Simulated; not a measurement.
PbO (Litharge):

```
Pb O
1.0
     3.99000    0.00000    0.00000
     0.00000    3.99000    0.00000
     0.00000    0.00000    5.01000
Pb O
2 2
Direct
  0.50000 0.00000 0.76000
  0.00000 0.50000 0.24000
  0.50000 0.50000 0.00000
  0.00000 0.00000 0.00000
```

Program: an electronic-structure code. Alike in all runs: potentials or basis built-in PAW; cell as given; cutoff (eV) 420.

Question: Order these runs on this cell by their pressure, lowest first.
A. level LDA; spin off; k mesh 7 × 7 × 6; smearing gaussian 0.05 eV
B. level PBEsol; spin SOC, no magnetisation; k mesh 5 × 5 × 5; smearing fermi-dirac 0.05 eV; points for each segment of the path 14
C. level RPBE; spin off; k mesh 7 × 7 × 6; smearing fermi-dirac 0.05 eV; points for each segment of the path 14
D. level PBE; spin off; k mesh 7 × 7 × 6; smearing gaussian 0.03 eV

Answer: A (-3.6 GPa), B (-1.1 GPa), D (3.0 GPa), C (5.6 GPa).

Caveats: the PAW data sets come from PBE, with cores solved anew for the run's functional, which leaves a small shift of forces and pressure (some runs).

Timing: 4 timed runs behind this (inputs of 4 atoms) took 4.3 to 81 s of wall time each, on 2 threads of Intel Xeon at 2.5 GHz (Skylake/Cascade Lake). The hosts were shared with other jobs. The program was a development build.
